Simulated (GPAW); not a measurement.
# NiO (Fm-3m) in GPAW: settings compared

Aim: see how the results for NiO move with the level of theory and the settings. Levels: LDA, TPSS, revPBE, PBE. Tasks: band structure, equation of state.

All numbers are computed with GPAW 26.7.0; they aren't measurements. Logs are shortened: lines on timing, memory, paths and dates and some standing lists are left out, and cuts for length are marked. The log counts tension as positive stress, the text compression.

**What was measured.**

From “Local correlations, non-local screening, multiplets, and band formation in NiO”, 2012, arxiv:1210.6675, for a bulk crystal of NiO: band gap 4.3 eV.

The results are compared with them further down.

## (1) Starting point

The structure is cubic, space group Fm-3m (No. 225). The conventional cell has a = 4.172 Å, b = 4.172 Å, c = 4.172 Å, α = 90.00°, β = 90.00°, γ = 90.00°. Around Ni (site symmetry m-3m) lie 6 O at 2.09 Å. O (site symmetry m-3m) is surrounded by 6 Ni at 2.09 Å.

## (2) Band structure, LDA, collinear spin, ferromagnetic start

The input, run.py:

```python
from ase import Atoms
from ase.dft.bandgap import bandgap
from ase.io import write
from ase.units import GPa
from gpaw import GPAW, PW

atoms = Atoms(['Ni', 'O'],
              cell=[[0.0, 2.0859016414, 2.0859016414],
                    [2.0859016414, 0.0, 2.0859016414],
                    [2.0859016414, 2.0859016414, 0.0]],
              scaled_positions=[[0.0, 0.0, 0.0],
                                [0.5, 0.5, 0.5]],
              pbc=True)
atoms.set_initial_magnetic_moments([1.0, 0.0])

calc = GPAW(mode=PW(800),
            xc='LDA',
            kpts={'size': (8, 8, 8), 'gamma': True},
            occupations={'name': 'fermi-dirac', 'width': 0.05},
            setups={'Ni': 'v3'},
            nbands=-11,
            convergence={'density': 1e-05, 'energy': 1e-05},
            maxiter=150,
            txt='gpaw.txt')
atoms.calc = calc
energy = atoms.get_potential_energy()
forces = atoms.get_forces()
stress = atoms.get_stress()
calc.write('gs.gpw')
write('result.traj', atoms)
print(f'Energy: {energy:.6f} eV')
print('Forces (eV/A):')
print(forces.round(4))
print('Stress (GPa):', (stress / GPa).round(3))
print('Moments:', calc.get_magnetic_moments().round(3))
print('Fermi level:', round(calc.get_fermi_level(), 4), 'eV')
print(f'Gap: {bandgap(calc)[0]:.4f} eV, direct: {bandgap(calc, direct=True)[0]:.4f} eV')

path = atoms.cell.bandpath('GXWKGLUWLK,UX', npoints=100, eps=1e-4)
bs_calc = calc.fixed_density(kpts=path, symmetry='off', nbands=-18,
                             convergence={'bands': 'CBM+6.0', 'eigenstates': 1e-6}, txt='bands.txt')
bs = bs_calc.band_structure()
bs.write('bs.json')
print(f'Gap on the path: {bandgap(bs_calc)[0]:.4f} eV')
```

Potentials or basis: the program's PAW data sets (release 1.2.1) made for this functional, newer versions, pw.

Started as:

```console
$ OMP_NUM_THREADS=1 python run.py
```

gpaw.txt:

```text
__  _  _
 | _ |_)|_||  |
 |__||  | ||/\| - 26.7.0

Input parameters:
  mode=PW(ecut=800.0),
  convergence={'density': 1e-05, 'energy': 1e-05},
  kpts=MonkhorstPack(size=(8, 8, 8), gamma=True),
  maxiter=150,
  nbands=-11,
  occupations=Occupations(name='fermi-dirac', width=0.05),
  setups={'Ni': 'v3'},
  xc=XC(name='LDA')

Diagonalizing LCAO Hamiltonian
Converting LCAO to pw mode

              O

       Ni

Atoms  # Å, Bohr magnetons
|   | symbol |        x |        y |        z |    initial magnetic moments |
|---|--------|----------|----------|----------|-----------------------------|
| 0 |     Ni | 0.000000 | 0.000000 | 0.000000 | ( 0.0000,  0.0000,  1.0000) |
| 1 |      O | 2.085902 | 2.085902 | 2.085902 | ( 0.0000,  0.0000,  0.0000) |

Unit cell  # Å
| periodic |        x |        y |        z |  lengths |    angles |
|----------|----------|----------|----------|----------|-----------|
|      yes | 0.000000 | 2.085902 | 2.085902 | 2.949910 | 60.000000 |
|      yes | 2.085902 | 0.000000 | 2.085902 | 2.949910 | 60.000000 |
|      yes | 2.085902 | 2.085902 | 0.000000 | 2.949910 | 60.000000 |

Number of symmetries: 48
Symmetry operations  # r_c * U_cc + t_c -> r_c
|    | kind |            matrix            |
|----|------|------------------------------|
|  0 |  σ   |  1, 0, 0,  1, 0,-1,  1,-1, 0 |
|  1 |  C2  |  1, 0, 0,  1,-1, 0,  1, 0,-1 |
|  2 |  E   |  1, 0, 0,  0, 1, 0,  0, 0, 1 |
|  3 |  σ   |  1, 0, 0,  0, 0, 1,  0, 1, 0 |
|  4 |  C4  |  1, 0,-1,  1, 0, 0,  1,-1, 0 |
|  5 |  S6  |  1, 0,-1,  1,-1, 0,  1, 0, 0 |
|  6 |  σ   |  1, 0,-1,  0, 1,-1,  0, 0,-1 |
|  7 |  C3  |  1, 0,-1,  0, 0,-1,  0, 1,-1 |
|  8 |  S6  |  1,-1, 0,  1, 0, 0,  1, 0,-1 |
|  9 |  C4  |  1,-1, 0,  1, 0,-1,  1, 0, 0 |
| 10 |  C3  |  1,-1, 0,  0,-1, 1,  0,-1, 0 |
| 11 |  σ   |  1,-1, 0,  0,-1, 0,  0,-1, 1 |
| 12 |  σ   |  0, 1, 0,  1, 0, 0,  0, 0, 1 |
| 13 |  C4  |  0, 1, 0,  0, 1,-1, -1, 1, 0 |
| 14 |  C3  |  0, 1, 0,  0, 0, 1,  1, 0, 0 |
| 15 |  S6  |  0, 1, 0, -1, 1, 0,  0, 1,-1 |
| 16 |  C2  |  0, 1,-1,  1, 0,-1,  0, 0,-1 |
| 17 |  σ   |  0, 1,-1,  0, 1, 0, -1, 1, 0 |
| 18 |  S4  |  0, 1,-1,  0, 0,-1,  1, 0,-1 |
| 19 |  C4  |  0, 1,-1, -1, 1, 0,  0, 1, 0 |
| 20 |  C3  |  0, 0, 1,  1, 0, 0,  0, 1, 0 |
| 21 |  σ   |  0, 0, 1,  0, 1, 0,  1, 0, 0 |
| 22 |  S6  |  0, 0, 1,  0,-1, 1, -1, 0, 1 |
| 23 |  C4  |  0, 0, 1, -1, 0, 1,  0,-1, 1 |
| 24 |  S4  |  0, 0,-1,  1, 0,-1,  0, 1,-1 |
| 25 |  C3  |  0, 0,-1,  0, 1,-1,  1, 0,-1 |
| 26 |  C2  |  0, 0,-1,  0,-1, 0, -1, 0, 0 |
| 27 |  S6  |  0, 0,-1, -1, 0, 0,  0,-1, 0 |
| 28 |  S4  |  0,-1, 1,  1,-1, 0,  0,-1, 0 |
| 29 |  C4  |  0,-1, 1,  0, 0, 1, -1, 0, 1 |
| 30 |  C2  |  0,-1, 1,  0,-1, 0,  1,-1, 0 |
| 31 |  σ   |  0,-1, 1, -1, 0, 1,  0, 0, 1 |
| 32 |  C3  |  0,-1, 0,  1,-1, 0,  0,-1, 1 |
| 33 |  S6  |  0,-1, 0,  0, 0,-1, -1, 0, 0 |
| 34 |  S4  |  0,-1, 0,  0,-1, 1,  1,-1, 0 |
| 35 |  C2  |  0,-1, 0, -1, 0, 0,  0, 0,-1 |
| 36 |  C2  | -1, 1, 0,  0, 1, 0,  0, 1,-1 |
| 37 |  S6  | -1, 1, 0,  0, 1,-1,  0, 1, 0 |
| 38 |  S4  | -1, 1, 0, -1, 0, 1, -1, 0, 0 |
| 39 |  C3  | -1, 1, 0, -1, 0, 0, -1, 0, 1 |
| 40 |  S6  | -1, 0, 1,  0, 0, 1,  0,-1, 1 |
[... 96 lines left out ...]
    |   2s |  2.000 |     -23.752 |    0.688 |
    |   2p |  4.000 |      -9.195 |    0.598 |
    |    s |        |       3.459 |    0.688 |
    |    p |        |      18.016 |    0.598 |
    |    d |        |       0.000 |    0.619 |

    Using partial waves for O as LCAO basis

Reference energy: -43336.184584  # eV

eigensolver:
  PPCG
  Converge bands: occupied
  niter=2

density mixing:
  MSR1-Mixer
  Pratt-step length: 0.05
  Maximum mixing coefficient: 0.75
  Old densities: 10
  SVD Regularization: 0.005
  Good broyden scale: 1.0
  Trust region scale: 1.0
  Backstep threshold: 4.0
  History deletion threshold: 6.0
  Fourier metric: weight=20.0, sigma=0.015

occupation numbers:
  Fermi-Dirac:
    width: 0.0500  # eV

poisson solver:
  ecut: 6400.0  # eV

xc functional:
  name: None

convergence criteria:
- Maximum integral of absolute [dens]ity change: 1e-05 electrons / valence electron
- Maximum [total energy] change in last 3 cyles: 1e-05 eV / valence electron
- Maximum integral of absolute [eigenst]ate change: 4e-08 eV^2 / valence electron
maximum number of iterations: 150

SCF iterations
|iter     | |      energy | eigst |  dens |  magmom |
|---------|-|-------------|-------|-------|---------|
|iter:   1| |  -15.501089 | +0.14 |       |  +1.0004|
|iter:   2| |  -15.406190 | -2.50 | -1.19 |  +0.9907|
|iter:   3| |  -15.182830 | -1.66 | -1.23 |  +0.8320|
|iter:   4| |  -15.179377 | -2.43 | -1.67 |  +0.8032|
|iter:   5| |  -15.132815 | -2.85 | -1.67 |  +0.7653|
|iter:   6| |  -15.133614 | -3.98 | -2.14 |  +0.7215|
|iter:   7| |  -15.133605 | -5.56 | -2.93 |  +0.7179|
|iter:   8| |  -15.133591c| -6.26 | -3.22 |  +0.7142|
|iter:   9| |  -15.133583c| -7.47c| -3.91 |  +0.7130|
|iter:  10| |  -15.133573c| -7.83c| -4.21 |  +0.7116|
|iter:  11| |  -15.133570c| -8.62c| -4.68 |  +0.7113|
|iter:  12| |  -15.133570c| -7.96c| -5.46c|  +0.7113|

Converged in 12 steps
Energy contributions relative to reference atoms: (reference = -43336.184584)

Energy contributions:
  Kinetic:          13.089111
  Coulomb:         -10.798967
  Zero:              0.158334
  External:          0.000000
  Xc:              -17.575631
  Entropy:          -0.012837
  Spinorbit:         0.000000
  ----------------------------
  Free energy:     -15.139989
  Extrapolated:    -15.133570

dipole moment: (-12.334422, -12.334422, -12.334422)  # |e|*Ang

Total magnetic moment: (0.000000, 0.000000, 0.711271)

Local magnetic moments
|        x |        y |        z |
|----------|----------|----------|
| 0.000000 | 0.000000 | 0.593943 |  # Ni   0
| 0.000000 | 0.000000 | 0.078969 |  # O    1

Fermi level: 8.508
Eigenvalues  # (at kpt = [0.000, 0.000, 0.000])
| band index |      eig [eV] | occ [0-1] |      eig [eV] | occ [0-1] |
|------------|---------------|-----------|---------------|-----------|
|          0 |       -94.071 |     1.000 |       -93.371 |     1.000 |
|        ... |               |           |               |           |
|          5 |         5.350 |     1.000 |         5.542 |     1.000 |
|          6 |         5.350 |     1.000 |         5.542 |     1.000 |
|          7 |         5.350 |     1.000 |         5.542 |     1.000 |
|          8 |         6.483 |     1.000 |         6.894 |     1.000 |
|          9 |         6.483 |     1.000 |         6.894 |     1.000 |
|         10 |         6.483 |     1.000 |         6.894 |     1.000 |
[... 8 lines left out ...]
|         19 |        30.694 |     0.000 |        30.891 |     0.000 |
|         20 |        30.694 |     0.000 |        30.891 |     0.000 |
|        ... |               |           |               |           |
|         22 |        34.346 |     0.000 |        34.592 |     0.000 |

No gap
No difference between direct/indirect transitions

Forces  # eV/Ang
|        x |        y |        z |
|----------|----------|----------|
| -0.00000 | -0.00000 | -0.00000 |  # Ni   0
| -0.00000 |  0.00000 |  0.00000 |  # O    1

Stress tensor  # eV/Ang^3
|        x |         y |         z |
|----------|-----------|-----------|
| 0.117991 |  0.000000 |  0.000000 |
| 0.000000 |  0.117991 | -0.000000 |
| 0.000000 | -0.000000 |  0.117991 |

# Writing to gs.gpw (mode='')
```

stdout:

```text
Energy: -15.133570 eV
Forces (eV/A):
[[-0. -0. -0.]
 [-0.  0.  0.]]
Stress (GPa): [18.904 18.904 18.904 -0.     0.     0.   ]
Moments: [0.594 0.079]
Fermi level: 8.5079 eV
Gap: 0.0000 eV, direct: 0.0000 eV
Gap on the path: 0.0000 eV
```

bands.txt:

```text
Diagonalizing LCAO Hamiltonian
Converting LCAO to pw mode
convergence criteria:
- Maximum integral of absolute [eigenst]ate change: 1e-06 eV^2 / valence electron
maximum number of iterations: 150

SCF iterations
|iter     | |      energy | eigst |  dens |  magmom |
|---------|-|-------------|-------|-------|---------|
[... 106 lines left out ...]
         [0.625     , 0.25      , 0.625     ],
         [0.60416667, 0.20833333, 0.60416667],
         [0.58333333, 0.16666667, 0.58333333],
         [0.5625    , 0.125     , 0.5625    ],
         [0.54166667, 0.08333333, 0.54166667],
         [0.52083333, 0.04166667, 0.52083333],
         [0.5       , 0.        , 0.5       ]])),
  maxiter=150,
  nbands=-18,
  occupations=Occupations(name='fermi-dirac', width=0.05),
  setups={'Ni': 'v3'},
  symmetry=Symmetry(point_group=False, time_reversal=False),
  xc=XC(name='LDA')
```

It took 62 s on 1 thread of Arm Neoverse V1, shared host; peak memory 0.31 GiB.

What came out:

* Free energy: -15.1400 eV
* Pressure: -18.9 GPa
* Band gap along the path: none (metal or under the smearing width)
* Net moment: 0.71 μB per cell
* Site moments: Ni +0.59; O +0.08 μB

Levels at the corners of the path, in eV from the Fermi level:
Spin up:
```csv
point,band 11,band 12,band 13,band 14
Γ,-2.02,-2.02,-2.02,1.60
X,-1.06,-0.92,-0.92,6.15
W,-1.20,-0.91,-0.34,8.43
K,-0.86,-0.86,-0.32,7.76
Γ,-2.02,-2.02,-2.02,1.60
L,-0.80,1.00,1.00,5.54
U,-0.86,-0.86,-0.32,7.76
W,-1.20,-0.91,-0.34,8.43
L,-0.80,1.00,1.00,5.54
K,-0.86,-0.86,-0.32,7.76
U,-0.86,-0.86,-0.32,7.76
X,-1.06,-0.92,-0.92,6.15
```
Spin down:
| point | band 8 | band 9 | band 10 | band 11 | band 12 | band 13 | band 14 |
| --- | --- | --- | --- | --- | --- | --- | --- |
| Γ | -2.97 | -1.61 | -1.61 | -1.61 | -1.23 | -1.23 | 1.75 |
| X | -4.28 | -2.65 | -0.81 | -0.46 | -0.46 | -0.24 | 6.32 |
| W | -5.62 | -0.90 | -0.90 | -0.46 | -0.38 | 0.40 | 8.64 |
| K | -4.87 | -1.52 | -0.60 | -0.42 | -0.09 | 0.41 | 7.94 |
| Γ | -2.97 | -1.61 | -1.61 | -1.61 | -1.23 | -1.23 | 1.75 |
| L | -5.27 | -0.73 | -0.73 | -0.37 | 1.65 | 1.65 | 5.63 |
| U | -4.87 | -1.52 | -0.60 | -0.42 | -0.09 | 0.41 | 7.94 |
| W | -5.62 | -0.90 | -0.90 | -0.46 | -0.38 | 0.40 | 8.64 |
| L | -5.27 | -0.73 | -0.73 | -0.37 | 1.65 | 1.65 | 5.63 |
| K | -4.87 | -1.52 | -0.60 | -0.42 | -0.09 | 0.41 | 7.94 |
| U | -4.87 | -1.52 | -0.60 | -0.42 | -0.09 | 0.41 | 7.94 |
| X | -4.28 | -2.65 | -0.81 | -0.46 | -0.46 | -0.24 | 6.32 |

Caveat: so large a pressure means that the cell lies far from this level's equilibrium, or that cutoff or potentials fall short; a cell with one magnetic atom can't hold antiferromagnetic order, which such compounds often take; semilocal functionals often make such compounds metallic where correlation or magnetic order opens a gap, which also shifts bond lengths.

## (3) Equation of state, TPSS, collinear spin, ferromagnetic start

The input, run.py:

```python
from ase.eos import EquationOfState
from ase.io import Trajectory, read
from ase.units import GPa
from gpaw import GPAW, PW

atoms = read('POSCAR')
atoms.set_initial_magnetic_moments([1.0, 0.0])

traj = Trajectory('eos.traj', 'w')
volumes, energies = [], []
for x in [0.94, 0.96, 0.98, 1.0, 1.02, 1.04, 1.06]:
    a = atoms.copy()
    a.set_cell(atoms.cell * x**(1 / 3), scale_atoms=True)
    calc = GPAW(mode=PW(800),
                xc='MGGA_X_TPSS+MGGA_C_TPSS',
                kpts={'size': (8, 8, 8), 'gamma': True},
                occupations={'name': 'fermi-dirac', 'width': 0.05},
                nbands=22,
                convergence={'density': 1e-05, 'energy': 1e-05},
                eigensolver='davidson',
                maxiter=150,
                txt=f'eos-{x:.2f}.txt')
    a.calc = calc
    energies.append(a.get_potential_energy(force_consistent=True))
    volumes.append(a.get_volume())
    p = -a.get_stress()[:3].mean() / GPa
    calc.write(f'eos-{x:.2f}.gpw')
    traj.write(a)
    print(f'{x:.2f} {volumes[-1]:10.4f} A^3 {energies[-1]:14.6f} eV {p:9.3f} GPa', flush=True)

v0, e0, B = EquationOfState(volumes, energies, eos='birchmurnaghan').fit()
print(f'V0 = {v0:.4f} A^3, E0 = {e0:.6f} eV, B0 = {B / GPa:.2f} GPa')
```

The input, POSCAR:

```
NiO
1.0
    0.0000000000      2.0859016414      2.0859016414
    2.0859016414      0.0000000000      2.0859016414
    2.0859016414      2.0859016414      0.0000000000
Ni O
1 1
Direct
    0.0000000000      0.0000000000      0.0000000000
    0.5000000000      0.5000000000      0.5000000000
```

Potentials or basis: GPAW PAW data sets (gpaw-data 1.2.1), pw.

Started as:

```console
$ OMP_NUM_THREADS=1 python run.py
```

Run time: 12 min. Hardware: 1 thread of Arm Neoverse V1, shared host; peak memory 0.72 GiB.

It converged, with:

- Equilibrium volume: 9.42 Å³/atom (rough: see the caveat)
- Bulk modulus: 207 GPa (rough)

Energy against volume, from the lowest point:
```tsv
volume (Å³/atom)	energy (meV/atom)
8.531	64.08
8.713	39.25
8.894	20.95
9.076	8.68
9.257	1.88
9.439	0.00
9.620	2.57
```

Caveat: the PAW data sets were made with another functional, which shifts forces and pressure a little.

(Continued in part 2 of 2.)
